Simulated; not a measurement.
# TiS (P-6m2): further runs

One crystal, TiS, is run at these levels: PBEsol; tasks: relaxation of cell and atoms.

Program: an electronic-structure code. These are calculated values, not measurements. Logs are shortened: lines on timing, memory, paths and dates and some standing lists are left out, and cuts for length are marked.

## Step 1: The structure

Symmetry: P-6m2, No. 187, hexagonal system. The conventional cell has a = 3.267 Å, b = 3.267 Å, c = 3.217 Å, α = 90.00°, β = 90.00°, γ = 120.00°. Around Ti (site symmetry -6m2) lie 6 S at 2.48 Å. S (site symmetry -6m2) is surrounded by 6 Ti at 2.48 Å.

The cell comes from a database or a generator and needn't be the stable form of this composition.

## Step 2: Relaxation of cell and atoms, PBEsol

input.yaml

```yaml
crystal:
  lattice:
    - [3.2671707815, 0.0, 0.0]
    - [-1.6335853908, 2.8294528953, 0.0]
    - [0.0, 0.0, 3.21706211]
  atoms:
    - { symbol: Ti, position: [0.6666666667, 0.3333333333, 0.0] }
    - { symbol: S, position: [0.0, 0.0, 0.5] }
hamiltonian:
  xc: pbesol
  pseudopotentials: { kind: paw }
kpoints:
  mp_grid: { grid: [9, 9, 8] }
scf:
  occupations: { method: fermi_dirac, width: 0.05 }
output:
  forces: true
  stress: true
  eigenvalues: true
relax:
  f_tol: 0.01
  max_steps: 40
  cell: { stress_tol: 0.05 }
```

Potentials or basis: built-in PAW.

Run with:

```bash
$ dft run input.yaml --threads 2 --pin off --max-ram 5632MiB --backend cpu --events-out ev --progress --plain --runs-dir out
```

Log:

```text
Warning: RAYON_NUM_THREADS=2 ignored (pool sized by the plan → 2); use --threads N
Engine: dft, aarch64-unknown-linux-gnu
Pseudopotentials: kind: paw
Pseudopotential: Ti, paw, valence charge 12, recommended cutoff 420 eV (normal), Ti.paw
Pseudopotential: S, paw, valence charge 6, recommended cutoff 420 eV (normal), S.paw
Functional definition: PBEsol
  exchange = pbesol_x
  correlation = pbesol_c
Crystal: 2 atoms, lattice volume = 29.740 Å³
Basis set: ecut = 420 eV, 611 PW (Γ), exchange–correlation on 48×48×48 points (8 copies of the dense FFT grid, shifted against one another)
Bands: 13, of which v1, the nominal top of the filled ones, is band 9 counted from 1 (8 counted from 0)
Symmetry: 12 space group operations
Space group: P-6m2 (ITA 187), of the structure as read, at distance tolerance 3.1e-5 Å
k-points: 60 of 648 (time reversal used)
Non-local potential: Ti, projectors of the file, l = 0: 3, l = 1: 2, l = 2: 3, l = 3: 1
Non-local potential: S, projectors of the file, l = 0: 2, l = 1: 2, l = 2: 2
PAW form: soft (Blöchl's): semilocal exchange-correlation on the pseudo side does not see the compensation charge
PAW frozen core: Ti, regenerated for the run's functional, and the local potential with it (the file was generated under x = pbe(κ = 0.804, μ = 0.2195149727645171), c = pbe(β = 0.06672455060314922))
PAW frozen core: S, regenerated for the run's functional, and the local potential with it (the file was generated under x = pbe(κ = 0.804, μ = 0.2195149727645171), c = pbe(β = 0.06672455060314922))
PAW one-centre angular grid: Ti, 590 points (default); XC on 64 Gauss nodes
PAW one-centre angular grid: S, 110 points (default); XC on 64 Gauss nodes
Initial density: superposition of atomic densities (neutral atoms: chi_scale 0, normalization atom), corrected by the library's trained network
Initial wavefunctions: pseudopotential atomic-orbital guess
Functional: x = pbesol(κ = 0.804, μ = 0.12345679012345678), c = pbesol(β = 0.046)
SCF iter   1: F=—  HF=-3362.069482 eV  |F-HF|=—  |Δ(HF+E_count)|=         —  Δρ=9.57e-3  dr2=2.41e-2  ethr=1.77e-3  ⟨swp⟩=5.0  Hψ=4221  notcnv=0
preconditioner: auto → none  [metal: Δε(μ)=0.107 eV  Ē_g=8.090 eV  σ=0.050 eV  W_gap=0.49  n_scr=8 (ndim 8)  ℏωp=21.5 eV  f_vac=0.000  D(μ)=0.28/eV (n_scr^D=0)  sad-step TF]
SCF iter   2: F=—  HF=-3362.063391 eV  |F-HF|=—  |Δ(HF+E_count)|=   6.09e-3  Δρ=4.78e-3  dr2=6.41e-3  ethr=1.34e-4  ⟨swp⟩=2.0  Hψ=1496  notcnv=0
SCF iter   3: F=—  HF=-3362.061775 eV  |F-HF|=—  |Δ(HF+E_count)|=   1.62e-3  Δρ=4.91e-4  dr2=3.85e-5  ethr=3.56e-5  ⟨swp⟩=2.5  Hψ=1435  notcnv=0
SCF iter   4: F=—  HF=-3362.061773 eV  |F-HF|=—  |Δ(HF+E_count)|=   2.61e-6  Δρ=7.55e-5  dr2=1.98e-6  ethr=2.14e-7  ⟨swp⟩=2.4  Hψ=1280  notcnv=0
iter 5 did not close the SCF: its close was put off for the readings that it lacked (scf_convergence_deferred on its scf_iter line)
SCF iter   5: F=-3362.061773 eV  HF=-3362.061773 eV  |F-HF|=9.04e-9  |Δ(HF+E_count)|=   2.00e-7  Δρ=1.37e-5  dr2=4.23e-8  ethr=1.10e-8  ⟨swp⟩=2.0  Hψ=1079  notcnv=0
SCF iter   6: F=-3362.061773 eV  HF=-3362.061773 eV  |F-HF|=3.39e-10  |Δ(HF+E_count)|=   9.26e-9  Δρ=1.84e-6  dr2=5.21e-10  ethr=2.35e-10  ⟨swp⟩=2.2  Hψ=2537  notcnv=0
SCF 1 converged in 6 iterations: F = -3362.061773 eV  dr2 = 5.21e-10
relax step   1: F+E_penalty+E_count = -3362.06177258 eV  Δ(F+E_penalty+E_count) = +0.000e0 eV  max|allowed force component| = 9.252e-18 eV/Å  Δτ_max = 0.0000 Å  P = -5.518 GPa  Ω = 29.740 Å³  (6 SCF iters, dr2 threshold 1.00e-7 eV, accepted)
Crystal: 2 atoms, lattice volume = 28.683 Å³
Basis set: ecut = 420 eV, 551 PW (Γ), exchange–correlation on 48×48×48 points (8 copies of the dense FFT grid, shifted against one another)
Initial density: handed on by an earlier stage of this run
Initial wavefunctions: those handed on with the density
iter 1 solved again at ethr=6.83e-6 eV; its pass at ethr=3.10e-3 eV (dr2=1.23e-3 eV) is discarded
SCF iter   1: F=—  HF=-3362.081095 eV  |F-HF|=—  |Δ(HF+E_count)|=         —  Δρ=1.78e-3  dr2=1.34e-3  ethr=6.83e-6  ⟨swp⟩=2.0  Hψ=5079  notcnv=0
preconditioner: auto → none  [metal: Δε(μ)=0.107 eV  Ē_g=8.227 eV  σ=0.050 eV  W_gap=0.44  n_scr=8 (ndim 8)  ℏωp=21.9 eV  f_vac=0.000  D(μ)=0.32/eV (n_scr^D=0)]
SCF iter   2: F=—  HF=-3362.080760 eV  |F-HF|=—  |Δ(HF+E_count)|=   3.35e-4  Δρ=7.03e-4  dr2=1.68e-4  ethr=6.83e-6  ⟨swp⟩=2.2  Hψ=1051  notcnv=0
SCF iter   3: F=—  HF=-3362.080737 eV  |F-HF|=—  |Δ(HF+E_count)|=   2.36e-5  Δρ=1.09e-4  dr2=2.53e-6  ethr=9.35e-7  ⟨swp⟩=2.3  Hψ=1052  notcnv=0
iter 4 did not close the SCF: its close was put off for the readings that it lacked (scf_convergence_deferred on its scf_iter line)
SCF iter   4: F=-3362.080737 eV  HF=-3362.080737 eV  |F-HF|=7.42e-10  |Δ(HF+E_count)|=   5.39e-7  Δρ=1.70e-5  dr2=5.69e-8  ethr=1.41e-8  ⟨swp⟩=2.2  Hψ=952  notcnv=0
iter 5 did not close the SCF: its close was put off for the readings that it lacked (scf_convergence_deferred on its scf_iter line)
SCF iter   5: F=-3362.080737 eV  HF=-3362.080737 eV  |F-HF|=8.28e-11  |Δ(HF+E_count)|=   1.53e-8  Δρ=2.96e-6  dr2=1.05e-9  ethr=3.16e-10  ⟨swp⟩=2.5  Hψ=1181  notcnv=0
SCF iter   6: F=-3362.080737 eV  HF=-3362.080737 eV  |F-HF|=1.82e-11  |Δ(HF+E_count)|=  2.30e-10  Δρ=6.26e-7  dr2=6.72e-11  ethr=5.84e-12  ⟨swp⟩=1.0  Hψ=2341  notcnv=0
SCF 2 converged in 6 iterations: F = -3362.080737 eV  dr2 = 6.72e-11
relax step   2: F+E_penalty+E_count = -3362.08073714 eV  Δ(F+E_penalty+E_count) = -1.896e-2 eV  max|allowed force component| = 1.156e-17 eV/Å  Δτ_max = 0.0000 Å  P = -0.476 GPa  Ω = 28.683 Å³  energy of the carried Pulay correction = +1.029e-4 eV  (6 SCF iters, dr2 threshold 2.00e-7 eV, accepted)
Crystal: 2 atoms, lattice volume = 28.619 Å³
Basis set: ecut = 420 eV, 575 PW (Γ), exchange–correlation on 48×48×48 points (8 copies of the dense FFT grid, shifted against one another)
iter 1 solved again at ethr=1.89e-6 eV; its pass at ethr=3.10e-3 eV (dr2=3.41e-4 eV) is discarded
SCF iter   1: F=—  HF=-3362.081557 eV  |F-HF|=—  |Δ(HF+E_count)|=         —  Δρ=9.19e-4  dr2=3.15e-4  ethr=1.89e-6  ⟨swp⟩=2.0  Hψ=4971  notcnv=0
preconditioner: auto → none  [metal: Δε(μ)=0.086 eV  Ē_g=8.262 eV  σ=0.050 eV  W_gap=0.40  n_scr=8 (ndim 8)  ℏωp=21.9 eV  f_vac=0.000  D(μ)=0.30/eV (n_scr^D=0)]
SCF iter   2: F=—  HF=-3362.081441 eV  |F-HF|=—  |Δ(HF+E_count)|=   1.16e-4  Δρ=2.67e-4  dr2=1.73e-5  ethr=1.75e-6  ⟨swp⟩=2.2  Hψ=1035  notcnv=0
SCF iter   3: F=—  HF=-3362.081432 eV  |F-HF|=—  |Δ(HF+E_count)|=   9.22e-6  Δρ=6.57e-5  dr2=4.61e-7  ethr=9.61e-8  ⟨swp⟩=2.1  Hψ=1040  notcnv=0
iter 4 did not close the SCF: its close was put off for the readings that it lacked (scf_convergence_deferred on its scf_iter line)
SCF iter   4: F=-3362.081432 eV  HF=-3362.081432 eV  |F-HF|=4.00e-9  |Δ(HF+E_count)|=   5.61e-8  Δρ=1.07e-5  dr2=9.97e-9  ethr=2.56e-9  ⟨swp⟩=2.1  Hψ=1053  notcnv=0
iter 5 did not close the SCF: its close was put off for the readings that it lacked (scf_convergence_deferred on its scf_iter line)
SCF iter   5: F=-3362.081432 eV  HF=-3362.081432 eV  |F-HF|=1.94e-10  |Δ(HF+E_count)|=   5.31e-9  Δρ=2.23e-6  dr2=4.67e-10  ethr=5.54e-11  ⟨swp⟩=2.4  Hψ=1189  notcnv=0
SCF iter   6: F=-3362.081432 eV  HF=-3362.081432 eV  |F-HF|=9.09e-13  |Δ(HF+E_count)|=  2.56e-10  Δρ=8.70e-8  dr2=1.98e-12  ethr=2.59e-12  ⟨swp⟩=1.0  Hψ=2275  notcnv=0
SCF 3 converged in 6 iterations: F = -3362.081432 eV  dr2 = 1.98e-12
relax step   3: F+E_penalty+E_count = -3362.08143233 eV  Δ(F+E_penalty+E_count) = -6.952e-4 eV  max|allowed force component| = 2.544e-17 eV/Å  Δτ_max = 0.0000 Å  P = +0.126 GPa  Ω = 28.619 Å³  energy of the carried Pulay correction = +1.091e-4 eV  (6 SCF iters, dr2 threshold 2.00e-7 eV, accepted)
Crystal: 2 atoms, lattice volume = 28.630 Å³
iter 1 solved again at ethr=1.33e-7 eV; its pass at ethr=3.10e-3 eV (dr2=2.40e-5 eV) is discarded
SCF iter   1: F=—  HF=-3362.081543 eV  |F-HF|=—  |Δ(HF+E_count)|=         —  Δρ=2.53e-4  dr2=2.41e-5  ethr=1.33e-7  ⟨swp⟩=2.0  Hψ=4840  notcnv=0
preconditioner: auto → none  [metal: Δε(μ)=0.079 eV  Ē_g=8.260 eV  σ=0.050 eV  W_gap=0.36  n_scr=8 (ndim 8)  ℏωp=21.9 eV  f_vac=0.000  D(μ)=0.30/eV (n_scr^D=0)]
SCF iter   2: F=—  HF=-3362.081532 eV  |F-HF|=—  |Δ(HF+E_count)|=   1.15e-5  Δρ=7.33e-5  dr2=1.27e-6  ethr=1.33e-7  ⟨swp⟩=2.2  Hψ=1050  notcnv=0
iter 3 did not close the SCF: its close was put off for the readings that it lacked (scf_convergence_deferred on its scf_iter line)
SCF iter   3: F=-3362.081531 eV  HF=-3362.081531 eV  |F-HF|=1.37e-10  |Δ(HF+E_count)|=   4.24e-7  Δρ=1.85e-5  dr2=3.79e-8  ethr=7.06e-9  ⟨swp⟩=2.0  Hψ=1020  notcnv=0
iter 4 did not close the SCF: its close was put off for the readings that it lacked (scf_convergence_deferred on its scf_iter line)
SCF iter   4: F=-3362.081531 eV  HF=-3362.081531 eV  |F-HF|=1.67e-10  |Δ(HF+E_count)|=   1.95e-9  Δρ=3.46e-6  dr2=1.17e-9  ethr=2.11e-10  ⟨swp⟩=2.1  Hψ=1048  notcnv=0
iter 5 did not close the SCF: its close was put off for the readings that it lacked (scf_convergence_deferred on its scf_iter line)
SCF iter   5: F=-3362.081531 eV  HF=-3362.081531 eV  |F-HF|=1.36e-11  |Δ(HF+E_count)|=  3.82e-10  Δρ=6.04e-7  dr2=3.60e-11  ethr=6.48e-12  ⟨swp⟩=2.5  Hψ=1258  notcnv=0
SCF iter   6: F=-3362.081531 eV  HF=-3362.081531 eV  |F-HF|=9.09e-13  |Δ(HF+E_count)|=  1.82e-11  Δρ=5.05e-8  dr2=6.76e-13  ethr=1.00e-12  ⟨swp⟩=1.0  Hψ=1800  notcnv=0
SCF 4 converged in 6 iterations: F = -3362.081531 eV  dr2 = 6.76e-13
relax step   4: F+E_penalty+E_count = -3362.08153132 eV  Δ(F+E_penalty+E_count) = -9.900e-5 eV  max|allowed force component| = 1.850e-17 eV/Å  Δτ_max = 0.0000 Å  P = -0.002 GPa  Ω = 28.630 Å³  energy of the carried Pulay correction = +1.081e-4 eV  (6 SCF iters, dr2 threshold 2.00e-7 eV, accepted)
Initial wavefunctions: pseudopotential atomic-orbital guess (no wavefunctions were taken with the density)
iter 1 solved again at ethr=4.00e-8 eV; its pass at ethr=3.10e-3 eV (dr2=7.19e-6 eV) is discarded
SCF iter   1: F=—  HF=-3362.081437 eV  |F-HF|=—  |Δ(HF+E_count)|=         —  Δρ=2.31e-5  dr2=1.97e-8  ethr=4.00e-8  ⟨swp⟩=3.0  Hψ=6438  notcnv=0
preconditioner: auto → none  [metal: Δε(μ)=0.077 eV  Ē_g=8.259 eV  σ=0.050 eV  W_gap=0.35  n_scr=8 (ndim 8)  ℏωp=21.9 eV  f_vac=0.000  D(μ)=0.30/eV (n_scr^D=0)]
SCF iter   2: F=—  HF=-3362.081433 eV  |F-HF|=—  |Δ(HF+E_count)|=   3.58e-6  Δρ=1.12e-5  dr2=4.18e-9  ethr=1.10e-10  ⟨swp⟩=2.5  Hψ=1283  notcnv=0
SCF iter   3: F=—  HF=-3362.081433 eV  |F-HF|=—  |Δ(HF+E_count)|=   6.77e-9  Δρ=9.03e-7  dr2=9.83e-11  ethr=2.32e-11  ⟨swp⟩=2.1  Hψ=1294  notcnv=0
iter 4 did not close the SCF: its close was put off for the readings that it lacked (scf_convergence_deferred on its scf_iter line)
SCF iter   4: F=-3362.081433 eV  HF=-3362.081433 eV  |F-HF|=9.09e-13  |Δ(HF+E_count)|=  1.91e-11  Δρ=1.41e-7  dr2=1.57e-12  ethr=1.00e-12  ⟨swp⟩=3.0  Hψ=1289  notcnv=0
iter 5 did not close the SCF: its close was put off for the readings that it lacked (scf_convergence_deferred on its scf_iter line)
SCF iter   5: F=-3362.081433 eV  HF=-3362.081433 eV  |F-HF|=4.55e-13  |Δ(HF+E_count)|=  4.55e-13  Δρ=1.77e-8  dr2=8.53e-14  ethr=1.00e-12  ⟨swp⟩=1.0  Hψ=780  notcnv=0
iter 6 did not close the SCF: its close was put off for the readings that it lacked (scf_convergence_deferred on its scf_iter line)
SCF iter   6: F=-3362.081433 eV  HF=-3362.081433 eV  |F-HF|=4.55e-13  |Δ(HF+E_count)|=  1.36e-12  Δρ=3.42e-9  dr2=1.90e-15  ethr=1.00e-12  ⟨swp⟩=1.0  Hψ=780  notcnv=0
iter 7 did not close the SCF: its close was put off for the readings that it lacked (scf_convergence_deferred on its scf_iter line)
SCF iter   7: F=-3362.081433 eV  HF=-3362.081433 eV  |F-HF|=1.82e-12  |Δ(HF+E_count)|=  1.82e-12  Δρ=5.81e-10  dr2=6.21e-17  ethr=1.00e-12  ⟨swp⟩=1.0  Hψ=780  notcnv=0
SCF iter   8: F=-3362.081433 eV  HF=-3362.081433 eV  |F-HF|=4.55e-13  |Δ(HF+E_count)|=  9.09e-13  Δρ=1.20e-10  dr2=2.24e-18  ethr=1.00e-12  ⟨swp⟩=1.6  Hψ=1842  notcnv=0
SCF 5 converged in 8 iterations: F = -3362.081433 eV  dr2 = 2.24e-18
relax step   5: F+E_penalty+E_count = -3362.08143348 eV  Δ(F+E_penalty+E_count) = +9.784e-5 eV  max|allowed force component| = 6.939e-18 eV/Å  Δτ_max = 0.0000 Å  P = -0.002 GPa  Ω = 28.630 Å³  stress off target by 8.19e-3 GPa  SCF on the basis re-selected at this cell (its energy is not comparable with the rows above)  (8 SCF iters)
basis re-selected at this cell: Δ(F+E_penalty+E_count) = +9.784e-5 eV, ΔP = -0.000 GPa vs the last step (what re-selecting the basis moved, of the pressure what is left beyond the Pulay correction that the steps carried, after the strain that the cell walked since its last selection, with what the two solves' SCF thresholds leave and, on support functions, any second-order correction that the steps lacked; it is no measure of the basis error at this ecutwfc). This SCF's stress stands 8.19e-3 GPa from its target on what of the cell is left free (relax.cell.stress_tol is 5.00e-2 GPa) and its largest allowed force component is 6.94e-18 eV/Å (relax.f_tol is 1.00e-2 eV/Å): within both
SCF converged after 8 iterations
Free energy (F): -3362.081433 eV
Harris-Foulkes:  -3362.081433 eV  (|F-HF|=4.55e-13)
Internal energy: -3362.078670 eV  (E = F + TS)
E sigma→0 (E₀):  -3362.080052 eV
Entropy (-TS):   -0.002763 eV (-1.382 meV/atom)
Fermi energy:    14.071054 eV
--- Per-component energies (eV) ---
  E_band       = -120.440745
  E_kinetic    = 384.997694
  E_local      = -904.676687  (includes V_loc(G=0)·N_el)
  E_nonlocal   = 37.327804
  E_hartree    = 375.362980
  E_xc         = -195.929717
  E_vxc        = -213.074838  (∫ρ·V_xc dr)
  E_paw        = -1606.927833  (= ΣΔE_a)
  E_vpaw       = -175.740794  (= ΣTr[D̂ρ^β])
  E_aug_tail   = 0.000117  (compensation charges beyond the density's cutoff)
  E_ewald      = -1452.434361
  E_core_change = 0.201334  (= ΣΔE_core)
  E_smearing   = -0.002763  (= −TS)
  E_closure    = 0.000000  (closes the sum)
  Σ components = -3362.081433   (vs F -3362.081433, Δ=0.00e0)
--- Forces (eV/Å), atoms counted from 1 ---
  atom   1  Ti    -0.00000000     0.00000000    -0.00000000
  atom   2  S     -0.00000000     0.00000000    -0.00000000
  max |Σ_I F_I| component: 1.39e-16 eV/Å
--- Stress (GPa, compression-positive) ---
        0.001098      -0.000000       0.000000
       -0.000000       0.001098      -0.000000
       -0.000000      -0.000000      -0.008192
  P = ⅓ Tr σ = -0.0020 GPa (-0.020 kbar)
--- Band table (eV; the first three rows and the last of 60) ---
  k-point 0: bands = ["-42.8083", "-19.2422", "-19.0564", "-19.0564", "-1.8552", "10.9102", "10.9102", "11.3736", "11.8026", "15.4563", "15.4563", "16.8867", "16.8867"]
  k-point 1: bands = ["-42.8058", "-19.2755", "-19.0536", "-19.0536", "-1.6742", "9.8282", "11.0019", "11.0019", "13.0279", "14.9341", "14.9341", "17.1635", "17.1635"]
  k-point 2: bands = ["-42.7996", "-19.3551", "-19.0467", "-19.0467", "-1.1894", "8.0214", "11.2218", "11.2218", "14.2609", "14.2609", "14.2649", "17.0412", "17.0412"]
  k-point 59: bands = ["-42.7620", "-19.3898", "-19.2043", "-19.1794", "0.6356", "7.4381", "7.8021", "9.2617", "13.9188", "16.3070", "16.6333", "17.5677", "18.4254"]
--- Relaxed structure (4 steps of the walk, 4 accepted, 1 SCFs on fresh bases) ---
  F+E_penalty+E_count = -3362.08143348 eV   max|allowed force component| = 6.939e-18 eV/Å   (the final SCF, on the basis selected at the relaxed cell)
  cell:  # Å, volume = 28.6297 Å³
    - [3.2236430393611966, 2.8482865266251863e-11, 1.4792121377238022e-18]
    - [-1.6118215197052652, 2.791756764805434, -7.396060688732216e-19]
    - [1.4565254280104685e-18, -2.0664700737474627e-33, 3.181206977694463]
  atoms:
    - { symbol: Ti, position: [0.6666666666666666, 0.33333333333333337, 1.4444474582904269e-34] }
    - { symbol: S, position: [-2.7755575615628914e-17, -6.806722067338769e-35, 0.5000000000000001] }
```

It took 8.4 s on 2 threads of Arm Neoverse V1, shared host; peak memory 0.33 GiB.

Results:

```
Free energy                            : -3362.0814 eV
Relaxed volume                         : 14.31 Å³/atom
Relaxed cell                           : a = 3.224 Å, b = 3.224 Å, c = 3.181 Å, α = 90.00°, β = 90.00°, γ = 120.00°
Space group after relaxing (to 0.05 Å) : P-6m2 (No. 187)
Energy gained by relaxing              : 9.8 meV/atom
Ionic steps                            : 5
Pressure after relaxing                : 0.0 GPa
Band gap on the k mesh                 : none (metal or under the smearing width)
```

Step by step:
```
step  energy change (eV)  largest force (eV/Å)  volume (Å³)
   1              0.0000                0.0000        29.74
   2             -0.0190                0.0000        28.68
   3             -0.0197                0.0000        28.62
   4             -0.0198                0.0000        28.63
   5             -0.0197                0.0000        28.63
```

Final structure:
```xyz
2
Lattice="3.2236 0.0000 0.0000 -1.6118 2.7918 0.0000 0.0000 0.0000 3.1812" Properties=species:S:1:pos:R:3 pbc="T T T"
Ti    1.6118    0.9306    0.0000
S     0.0000    0.0000    1.5906
```

Caveat: the plane-wave basis is chosen anew once the cell has moved, so the energies of steps on either side of that aren't comparable; the PAW data sets come from PBE, with cores solved anew for the run's functional, which leaves a small shift of forces and pressure.

## Step 3: Relaxation of cell and atoms, PBEsol, target pressure 2 GPa, at which the enthalpy is minimised

input.yaml, as its differences from that of step 2:

```diff
@@ -19,2 +19,6 @@
   eigenvalues: true
+  write_density: true
+  write_potential: true
+  elf: true
+  volumetric_format: npy
 relax:
@@ -22,2 +26,2 @@
   max_steps: 40
-  cell: { stress_tol: 0.05 }
+  cell: { stress_tol: 0.05, p_target: 2.0 }
```

Potentials or basis: built-in PAW.

Run with:

```bash
$ dft run input.yaml --threads 2 --pin off --max-ram 5632MiB --backend cpu --events-out ev --progress --plain --runs-dir out
```

It took 8.2 s on 2 threads of Arm Neoverse V1, shared host; peak memory 0.33 GiB.

The run converged. Its results:

```
Free energy                                            : -3362.0792 eV
Relaxed volume                                         : 14.14 Å³/atom
Relaxed cell                                           : a = 3.208 Å, b = 3.208 Å, c = 3.173 Å, α = 90.00°, β = 90.00°, γ = 120.00°
Space group after relaxing (to 0.05 Å)                 : P-6m2 (No. 187)
Energy change on relaxing (the enthalpy is what falls) : -8.7 meV/atom
Ionic steps                                            : 5
Pressure after relaxing                                : 2.0 GPa
Band gap on the k mesh                                 : none (metal or under the smearing width)
```

The path:
```
step  energy change (eV)  largest force (eV/Å)  volume (Å³)
   1              0.0000                0.0000        29.74
   2             -0.0160                0.0000        28.28
   3             -0.0173                0.0000        28.26
   4             -0.0176                0.0000        28.27
   5             -0.0175                0.0000        28.27
```

Final structure:
```
Ti S
1.0
     3.20775    0.00000    0.00000
    -1.60388    2.77800    0.00000
     0.00000    0.00000    3.17270
Ti S
1 1
Direct
  0.66667 0.33333 0.00000
  0.00000 0.00000 0.50000
```

Levels at points of the mesh, in eV from the Fermi level:
```csv
k point,band 5,band 6,band 7,band 8,band 9,band 10,band 11,band 12,band 13
"(0.00, 0.00, 0.00)",-16.00,-3.16,-3.16,-2.71,-2.31,1.41,1.41,2.87,2.87
"(0.00, 0.00, -0.50)",-14.42,-8.14,-2.59,-2.59,-0.06,-0.06,1.85,2.00,2.00
```

Caveat: the plane-wave basis is chosen anew once the cell has moved, so the energies of steps on either side of that aren't comparable; the PAW data sets come from PBE, with cores solved anew for the run's functional, which leaves a small shift of forces and pressure.

[end of part 1 of 2]
